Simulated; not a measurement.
# CdS (Fm-3m): notebook

Runs on CdS. Level: PBE. Tasks: relaxation of cell and atoms.

Program: an electronic-structure code. These are calculated values, not measurements. Logs are shortened: lines on timing, memory, paths and dates and some standing lists are left out, and cuts for length are marked.

## 1. Starting point

It takes space group Fm-3m (No. 225, cubic). The conventional cell has a = 5.506 Å, b = 5.506 Å, c = 5.506 Å, α = 90.00°, β = 90.00°, γ = 90.00°. Around Cd (site symmetry m-3m) lie 6 S at 2.75 Å. Around S (site symmetry m-3m) lie 6 Cd at 2.75 Å.

Measurements of this composition are mostly on another form, of space group No. 186.

## 2. Relaxation of cell and atoms, PBE, target pressure 10 GPa, at which the enthalpy is minimised

input.yaml

```yaml
crystal:
  lattice:
    - [0.0, 2.753244, 2.753244]
    - [2.753244, 0.0, 2.753244]
    - [2.753244, 2.753244, 0.0]
  atoms:
    - { symbol: Cd, position: [0.0, 0.0, 0.0] }
    - { symbol: S, position: [0.5, 0.5, 0.5] }
hamiltonian:
  xc: pbe
  pseudopotentials: { kind: paw }
kpoints:
  mp_grid: { grid: [8, 8, 8] }
scf:
  occupations: { method: fermi_dirac, width: 0.05 }
output:
  forces: true
  stress: true
  eigenvalues: true
relax:
  f_tol: 0.01
  max_steps: 40
  cell: { stress_tol: 0.05, p_target: 10.0 }
```

Potentials or basis: built-in PAW.

Started as:

```bash
> dft run input.yaml --threads 2 --pin off --max-ram 5632MiB --backend cpu --events-out ev --progress --plain --runs-dir out
```

Log:

```text
Warning: RAYON_NUM_THREADS=2 ignored (pool sized by the plan → 2); use --threads N
Engine: dft, aarch64-unknown-linux-gnu
Pseudopotentials: kind: paw
Pseudopotential: Cd, paw, valence charge 20, recommended cutoff 420 eV (normal), Cd.paw
Pseudopotential: S, paw, valence charge 6, recommended cutoff 420 eV (normal), S.paw
Functional definition: PBE
  parameter kappa = 0.804
  parameter beta = 0.06672455060314922
  exchange = pbe_x(kappa = kappa, mu = beta*pi^2/3)
  correlation = pbe_c(beta = beta)
Crystal: 2 atoms, lattice volume = 41.741 Å³
Basis set: ecut = 420 eV, 869 PW (Γ), exchange–correlation on 54×54×54 points (8 copies of the dense FFT grid, shifted against one another)
Bands: 17, of which v1, the nominal top of the filled ones, is band 13 counted from 1 (12 counted from 0)
Symmetry: 48 space group operations
Space group: Fm-3m (ITA 225), of the structure as read, at distance tolerance 3.5e-5 Å
k-points: 29 of 512
Non-local potential: Cd, projectors of the file, l = 0: 3, l = 1: 2, l = 2: 2, l = 3: 1
Non-local potential: S, projectors of the file, l = 0: 2, l = 1: 2, l = 2: 2
PAW form: soft (Blöchl's): semilocal exchange-correlation on the pseudo side does not see the compensation charge
PAW one-centre angular grid: Cd, 590 points (default); XC on 64 Gauss nodes
PAW one-centre angular grid: S, 110 points (default); XC on 64 Gauss nodes
Initial density: superposition of atomic densities (neutral atoms: chi_scale 0, normalization atom), corrected by the library's trained network
Initial wavefunctions: pseudopotential atomic-orbital guess
Functional: x = pbe(κ = 0.804, μ = 0.2195149727645171), c = pbe(β = 0.06672455060314922)
SCF iter   1: F=—  HF=-9157.557408 eV  |F-HF|=—  |Δ(HF+E_count)|=         —  Δρ=1.03e-3  dr2=5.50e-4  ethr=1.77e-3  ⟨swp⟩=4.7  Hψ=2310  notcnv=0
preconditioner: auto → none  [insulator: Δε(μ)=0.277 eV  Ē_g=12.401 eV  σ=0.050 eV  W_gap=0.80  n_scr=14 (ndim 8)  ℏωp=24.4 eV  f_vac=0.007  D(μ)=0.08/eV (n_scr^D=0)  ε∞_Penn≈4.9]
SCF iter   2: F=—  HF=-9157.558148 eV  |F-HF|=—  |Δ(HF+E_count)|=   7.39e-4  Δρ=3.91e-4  dr2=6.38e-5  ethr=2.12e-6  ⟨swp⟩=2.0  Hψ=972  notcnv=0
SCF iter   3: F=—  HF=-9157.558199 eV  |F-HF|=—  |Δ(HF+E_count)|=   5.14e-5  Δρ=1.11e-4  dr2=3.90e-6  ethr=2.45e-7  ⟨swp⟩=2.5  Hψ=697  notcnv=0
SCF iter   4: F=—  HF=-9157.558202 eV  |F-HF|=—  |Δ(HF+E_count)|=   2.83e-6  Δρ=3.39e-5  dr2=3.59e-7  ethr=1.50e-8  ⟨swp⟩=2.3  Hψ=818  notcnv=0
iter 5 did not close the SCF: its close was put off for the readings that it lacked (scf_convergence_deferred on its scf_iter line)
SCF iter   5: F=-9157.558202 eV  HF=-9157.558202 eV  |F-HF|=1.11e-8  |Δ(HF+E_count)|=   1.26e-7  Δρ=4.47e-6  dr2=3.41e-9  ethr=1.38e-9  ⟨swp⟩=2.7  Hψ=925  notcnv=0
SCF iter   6: F=-9157.558202 eV  HF=-9157.558202 eV  |F-HF|=1.87e-10  |Δ(HF+E_count)|=   1.17e-8  Δρ=8.41e-7  dr2=1.85e-10  ethr=1.31e-11  ⟨swp⟩=1.5  Hψ=1402  notcnv=0
SCF 1 converged in 6 iterations: F = -9157.558202 eV  dr2 = 1.85e-10
relax step   1: F+E_penalty+E_count = -9157.55820200 eV  Δ(F+E_penalty+E_count) = +0.000e0 eV  max|allowed force component| = 2.301e-30 eV/Å  Δτ_max = 0.0000 Å  P = -0.444 GPa  Ω = 41.741 Å³  (6 SCF iters, dr2 threshold 1.00e-7 eV, accepted)
Crystal: 2 atoms, lattice volume = 35.929 Å³
[... 40 lines left out ...]
SCF iter   6: F=-9157.440201 eV  HF=-9157.440201 eV  |F-HF|=1.09e-11  |Δ(HF+E_count)|=   1.06e-9  Δρ=1.80e-7  dr2=3.27e-12  ethr=1.00e-12  ⟨swp⟩=4.0  Hψ=2205  notcnv=0
SCF 5 converged in 6 iterations: F = -9157.440201 eV  dr2 = 3.27e-12
relax step   5: F+E_penalty+E_count = -9157.44020128 eV  Δ(F+E_penalty+E_count) = +1.355e-3 eV  max|allowed force component| = 2.465e-30 eV/Å  Δτ_max = 0.0000 Å  P = +9.951 GPa  Ω = 37.261 Å³  stress off target by 4.92e-2 GPa  SCF on the basis re-selected at this cell (its energy is not comparable with the rows above)  (6 SCF iters)
basis re-selected at this cell: Δ(F+E_penalty+E_count) = +1.355e-3 eV, ΔP = -0.004 GPa vs the last step (what re-selecting the basis moved, of the pressure what is left beyond the Pulay correction that the steps carried, after the strain that the cell walked since its last selection, with what the two solves' SCF thresholds leave and, on support functions, any second-order correction that the steps lacked; it is no measure of the basis error at this ecutwfc). This SCF's stress stands 4.92e-2 GPa from its target on what of the cell is left free (relax.cell.stress_tol is 5.00e-2 GPa) and its largest allowed force component is 2.47e-30 eV/Å (relax.f_tol is 1.00e-2 eV/Å): within both
SCF converged after 6 iterations
Free energy (F): -9157.440201 eV
Harris-Foulkes:  -9157.440201 eV  (|F-HF|=1.09e-11)
Internal energy: -9157.439223 eV  (E = F + TS)
E sigma→0 (E₀):  -9157.439712 eV
Entropy (-TS):   -0.000978 eV (-0.489 meV/atom)
Fermi energy:    11.531198 eV
--- Per-component energies (eV) ---
  E_band       = -403.314259
  E_kinetic    = 614.382855
  E_local      = -3387.789760  (includes V_loc(G=0)·N_el)
  E_nonlocal   = 63.144088
  E_hartree    = 1582.011832
  E_xc         = -274.995379
  E_vxc        = -310.683235  (∫ρ·V_xc dr)
  E_paw        = -4684.502817  (= ΣΔE_a)
  E_vpaw       = -546.391836  (= ΣTr[D̂ρ^β])
  E_aug_tail   = 0.000014  (compensation charges beyond the density's cutoff)
  E_ewald      = -3069.690055
  E_smearing   = -0.000978  (= −TS)
  E_closure    = -0.000000  (closes the sum)
  Σ components = -9157.440201   (vs F -9157.440201, Δ=0.00e0)
--- Forces (eV/Å), atoms counted from 1 ---
  atom   1  Cd    -0.00000000     0.00000000    -0.00000000
  atom   2  S      0.00000000    -0.00000000    -0.00000000
  max |Σ_I F_I| component: 2.17e-30 eV/Å
--- Stress (GPa, compression-positive) ---
        9.950842      -0.000000      -0.000000
       -0.000000       9.950842      -0.000000
       -0.000000      -0.000000       9.950842
  P = ⅓ Tr σ = 9.9508 GPa (99.508 kbar)
--- Band table (eV; the first three rows and the last of 29) ---
  k-point 0: bands = ["-90.3862", "-51.4642", "-51.4642", "-51.4642", "-2.1613", "3.4977", "3.4977", "3.4995", "3.4995", "3.4995", "10.3642", "10.3642", "10.3642", "12.7246", "20.5278", "20.5278", "20.5278"]
  k-point 1: bands = ["-90.3861", "-51.4646", "-51.4642", "-51.4642", "-2.0032", "3.4335", "3.4335", "3.4762", "3.5376", "3.5376", "9.2283", "10.4954", "10.4954", "13.8339", "19.3115", "20.2832", "20.2832"]
  k-point 2: bands = ["-90.3861", "-51.4655", "-51.4644", "-51.4644", "-1.5735", "3.2850", "3.2850", "3.3883", "3.6319", "3.6319", "7.6306", "10.8260", "10.8260", "15.0133", "18.3567", "18.8572", "18.8572"]
  k-point 28: bands = ["-90.3860", "-51.4660", "-51.4660", "-51.4653", "-0.8934", "3.2952", "3.4803", "3.4803", "3.8553", "4.5023", "7.6401", "7.6401", "8.1397", "15.0800", "18.2621", "19.0344", "19.0344"]
--- Relaxed structure (4 steps of the walk, 4 accepted, 1 SCFs on fresh bases) ---
  F+E_penalty+E_count = -9157.44020128 eV   max|allowed force component| = 2.465e-30 eV/Å   (the final SCF, on the basis selected at the relaxed cell)
  cell:  # Å, volume = 37.2611 Å³
    - [-3.5667604230269135e-33, 2.6509934962693458, 2.6509934962693458]
    - [2.6509934962693458, -1.2802181940218098e-33, 2.6509934962693458]
    - [2.6509934962693458, 2.6509934962693458, -9.108037216368796e-34]
  atoms:
    - { symbol: Cd, position: [8.74391238294013e-36, -2.768905587929848e-35, -1.6030506035387554e-35] }
    - { symbol: S, position: [0.5, 0.5, 0.5] }
```

Wall time 4 s (2 threads of Arm Neoverse V1, shared host); peak memory 0.31 GiB.

Results:

| Quantity | Value |
| --- | --- |
| Free energy | -9157.4402 eV |
| Relaxed volume | 18.63 Å³/atom |
| Relaxed cell | a = 3.749 Å, b = 3.749 Å, c = 3.749 Å, α = 60.00°, β = 60.00°, γ = 60.00° |
| Space group after relaxing (to 0.05 Å) | Fm-3m (No. 225) |
| Energy change on relaxing (the enthalpy is what falls) | +59.0 meV/atom |
| Ionic steps | 5 |
| Pressure after relaxing | 10.0 GPa |
| Band gap on the k mesh | 0.24 eV, indirect (least direct gap 2.36 eV) |

The path:
| step | energy change (eV) | largest force (eV/Å) | volume (Å³) |
| --- | --- | --- | --- |
| 1 | 0.0000 | 0.0000 | 41.74 |
| 2 | 0.2174 | 0.0000 | 35.93 |
| 3 | 0.1020 | 0.0000 | 37.51 |
| 4 | 0.1166 | 0.0000 | 37.26 |
| 5 | 0.1180 | 0.0000 | 37.26 |

Final structure:
```
CELL_PARAMETERS angstrom
0.00000 2.65099 2.65099
2.65099 0.00000 2.65099
2.65099 2.65099 0.00000
ATOMIC_POSITIONS crystal
Cd 0.00000 0.00000 0.00000
S 0.50000 0.50000 0.50000
```

Levels at points of the mesh, in eV from the valence-band top:
| k point | band 10 | band 11 | band 12 | band 13 | band 14 | band 15 | band 16 | band 17 |
| --- | --- | --- | --- | --- | --- | --- | --- | --- |
| (0.00, 0.00, 0.00) | -7.86 | -0.99 | -0.99 | -0.99 | 1.37 | 9.17 | 9.17 | 9.17 |
| (0.00, 0.00, -0.50) | -7.59 | -5.30 | 0.00 | 0.00 | 3.38 | 5.78 | 5.78 | 7.65 |
| (0.00, -0.50, -0.50) | -6.62 | -4.92 | -2.56 | -2.56 | 0.24 | 5.87 | 10.43 | 11.96 |

Caveat: the plane-wave basis is chosen anew once the cell has moved, so the energies of steps on either side of that aren't comparable.

## 3. Relaxation of cell and atoms, PBE, target pressure 20 GPa, at which the enthalpy is minimised

Edit input.yaml of step 2 so:

```diff
@@ -22,2 +22,2 @@
   max_steps: 40
-  cell: { stress_tol: 0.05, p_target: 10.0 }
+  cell: { stress_tol: 0.05, p_target: 20.0 }
```

Potentials or basis: built-in PAW.

Started as:

```bash
> dft run input.yaml --threads 2 --pin off --max-ram 5632MiB --backend cpu --events-out ev --progress --plain --runs-dir out
```

Log:

```text
Warning: RAYON_NUM_THREADS=2 ignored (pool sized by the plan → 2); use --threads N
Engine: dft, aarch64-unknown-linux-gnu
Pseudopotentials: kind: paw
Pseudopotential: Cd, paw, valence charge 20, recommended cutoff 420 eV (normal), Cd.paw
Pseudopotential: S, paw, valence charge 6, recommended cutoff 420 eV (normal), S.paw
Functional definition: PBE
  parameter kappa = 0.804
  parameter beta = 0.06672455060314922
  exchange = pbe_x(kappa = kappa, mu = beta*pi^2/3)
  correlation = pbe_c(beta = beta)
Crystal: 2 atoms, lattice volume = 41.741 Å³
Basis set: ecut = 420 eV, 869 PW (Γ), exchange–correlation on 54×54×54 points (8 copies of the dense FFT grid, shifted against one another)
Bands: 17, of which v1, the nominal top of the filled ones, is band 13 counted from 1 (12 counted from 0)
Symmetry: 48 space group operations
[... 102 lines left out ...]
--- Stress (GPa, compression-positive) ---
       19.979524       0.000000      -0.000000
        0.000000      19.979524       0.000000
       -0.000000       0.000000      19.979524
  P = ⅓ Tr σ = 19.9795 GPa (199.795 kbar)
--- Band table (eV; the first three rows and the last of 29) ---
  k-point 0: bands = ["-89.1402", "-50.2216", "-50.2216", "-50.2216", "-1.3760", "4.6687", "4.6687", "4.6710", "4.6710", "4.6710", "11.5879", "11.5879", "11.5879", "14.5528", "21.9403", "21.9403", "21.9403"]
  k-point 1: bands = ["-89.1401", "-50.2222", "-50.2217", "-50.2217", "-1.1975", "4.5884", "4.5884", "4.6390", "4.7177", "4.7177", "10.4565", "11.7490", "11.7490", "15.6400", "20.6905", "21.7321", "21.7321"]
  k-point 2: bands = ["-89.1401", "-50.2237", "-50.2219", "-50.2219", "-0.7073", "4.4045", "4.4045", "4.5175", "4.8337", "4.8337", "8.7788", "12.1523", "12.1523", "16.6792", "19.9601", "20.3055", "20.3055"]
  k-point 28: bands = ["-89.1399", "-50.2244", "-50.2244", "-50.2233", "0.0785", "4.4066", "4.6238", "4.6238", "5.1084", "5.9016", "8.6361", "8.6361", "9.2581", "16.7569", "19.8335", "20.4711", "20.4711"]
--- Relaxed structure (5 steps of the walk, 5 accepted, 1 SCFs on fresh bases) ---
  F+E_penalty+E_count = -9157.19745742 eV   max|allowed force component| = 2.695e-30 eV/Å   (the final SCF, on the basis selected at the relaxed cell)
  cell:  # Å, volume = 34.6067 Å³
    - [5.079448995292795e-34, 2.5864864664408254, 2.5864864664408254]
    - [2.5864864664408254, 1.3725642755923234e-33, 2.5864864664408254]
    - [2.5864864664408254, 2.5864864664408254, -9.665299482588087e-34]
  atoms:
    - { symbol: Cd, position: [1.9673802861606074e-35, -3.1332352705519344e-35, -6.557934287205382e-36] }
    - { symbol: S, position: [0.5, 0.5, 0.5] }
```

It took 4.5 s on 2 threads of Arm Neoverse V1, shared host; peak memory 0.31 GiB.

What came out:

```yaml
Free_energy: -9157.1975 eV
Relaxed_volume: 17.30 Å³/atom
Relaxed_cell: a = 3.658 Å, b = 3.658 Å, c = 3.658 Å, α = 60.00°, β = 60.00°, γ = 60.00°
Space_group_after_relaxing_to_0.05_Å: Fm-3m (No. 225)
Energy_change_on_relaxing_the_enthalpy_is_what_falls: +180.4 meV/atom
Ionic_steps: 6
Pressure_after_relaxing: 20.0 GPa
Band_gap_on_the_k_mesh: 0.19 eV, indirect (least direct gap 2.96 eV)
```

Step by step:
```
step  energy change (eV)  largest force (eV/Å)  volume (Å³)
   1              0.0000                0.0000        41.74
   2              0.2174                0.0000        35.93
   3              0.4129                0.0000        34.19
   4              0.3558                0.0000        34.63
   5              0.3587                0.0000        34.61
   6              0.3607                0.0000        34.61
```

Final structure:
```
Cd S
1.0
     0.00000    2.58649    2.58649
     2.58649    0.00000    2.58649
     2.58649    2.58649    0.00000
Cd S
1 1
Direct
  0.00000 0.00000 0.00000
  0.50000 0.50000 0.50000
```

Caveat: the volume moved by over 15 %; the plane-wave basis is chosen anew once the cell has moved, so the energies of steps on either side of that aren't comparable. Expect the measured gap to be larger: semilocal functionals such as PBE lack the derivative discontinuity.

## 4. Relaxation of cell and atoms, PBE, target pressure 30 GPa, at which the enthalpy is minimised

Edit input.yaml of step 3 so:

```diff
@@ -22,2 +22,2 @@
   max_steps: 40
-  cell: { stress_tol: 0.05, p_target: 20.0 }
+  cell: { stress_tol: 0.05, p_target: 30.0 }
```

Started as:

```bash
> dft run input.yaml --threads 2 --pin off --max-ram 5632MiB --backend cpu --events-out ev --progress --plain --runs-dir out
```

Wall time 4.7 s (2 threads of Arm Neoverse V1, shared host); peak memory 0.31 GiB.

The run converged. Its results:

```yaml
Free_energy: -9156.9022 eV
Relaxed_volume: 16.35 Å³/atom
Relaxed_cell: a = 3.589 Å, b = 3.589 Å, c = 3.589 Å, α = 60.00°, β = 60.00°, γ = 60.00°
Space_group_after_relaxing_to_0.05_Å: Fm-3m (No. 225)
Energy_change_on_relaxing_the_enthalpy_is_what_falls: +328.0 meV/atom
Ionic_steps: 6
Pressure_after_relaxing: 30.0 GPa
Band_gap_on_the_k_mesh: 0.14 eV, indirect (least direct gap 3.10 eV)
```

The path:
```csv
step,energy change (eV),largest force (eV/Å),volume (Å³)
1,0.0000,0.0000,41.74
2,0.2174,0.0000,35.93
3,0.9225,0.0000,31.43
4,0.6294,0.0000,32.83
5,0.6535,0.0000,32.69
6,0.6560,0.0000,32.69
```

Final structure:
```xyz
2
Lattice="0.0000 2.5380 2.5380 2.5380 0.0000 2.5380 2.5380 2.5380 0.0000" Properties=species:S:1:pos:R:3 pbc="T T T"
Cd    0.0000    0.0000    0.0000
S     2.5380    2.5380    2.5380
```

Levels at points of the mesh, in eV from the valence-band top:
| k point | band 11 | band 12 | band 13 | band 14 | band 15 | band 16 |
| --- | --- | --- | --- | --- | --- | --- |
| (0.00, 0.00, 0.00) | -1.41 | -1.41 | -1.41 | 2.07 | 9.10 | 9.10 |
| (0.00, 0.00, -0.50) | -5.95 | 0.00 | 0.00 | 3.10 | 5.52 | 5.52 |
| (0.00, -0.50, -0.50) | -6.03 | -3.27 | -3.27 | 0.14 | 5.58 | 11.26 |

Caveat: the volume moved by over 15 %; the plane-wave basis is chosen anew once the cell has moved, so the energies of steps on either side of that aren't comparable. A k mesh can miss the band edges.

## 5. The runs side by side

```csv
cell,target pressure (GPa),gap on the mesh (eV),pressure (GPa)
relaxed to 10 GPa,10,0.24,10.0
relaxed to 20 GPa,20,0.19,20.0
relaxed to 30 GPa,30,0.14,30.0
```

Alike in all rows: task relaxation of cell and atoms; level PBE; potentials or basis built-in PAW; no spin polarisation; k mesh 8 × 8 × 8; cutoff (eV) 420; smearing fermi-dirac 0.05 eV.

Caveats: the plane-wave basis is chosen anew once the cell has moved, so the energies of steps on either side of that aren't comparable; the volume moved by over 15 % (some runs).

Absolute energies hang on the potentials; compare differences alone.
